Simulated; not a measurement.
Crystal: NbRh.

```
Rh Nb
1.0
     2.84200    0.00000    0.00000
     0.00000    2.84200    0.00000
     0.00000    0.00000    3.80900
Rh Nb
1 1
Cartesian
  1.4210 1.4210 1.9045
  0.0000 0.0000 0.0000
```

Base run:

- Program: an electronic-structure code
- Functional: r2SCAN
- Potentials or basis: all-electron LAPW, scalar-relativistic
- Cutoff: 247 eV (chosen from the basis error)
- Basis error allowed: 0.001 eV/atom
- k mesh: 9 × 9 × 7
- Occupations: fermi-dirac, width 0.05 eV
- Spin: no spin polarisation
- Hubbard terms: Nb d U = 8 eV, Rh d U = 8 eV

Its results: band gap on the k mesh none (metal or under the smearing width); pressure 27.7 GPa.

Task: The run is repeated on the same cell with these changes: hubbard terms from Nb d U = 8 eV, Rh d U = 8 eV to none. What comes out?

Result: Band gap on the k mesh none (metal or under the smearing width); pressure 3.7 GPa.

Caveats: the density of states is complete only up to the lowest level of the last band computed; U is the effective U less J, on atomic orbitals that reach past the spheres (some runs); U without spin polarisation on a metal has little footing (some runs); the U is typed as a test and isn't derived for this compound (some runs).

Cost: of two timed runs behind this (inputs of 2 atoms), the shorter took 45 s of wall time and the longer 78 s, on one thread of Arm Neoverse N1. Launch command: `dft run input.yaml --threads 1 --pin off --max-ram 3072MiB --backend cpu --events-out ev --progress --plain --runs-dir out`. The hosts were shared, so the times are rough. The program was a development build.
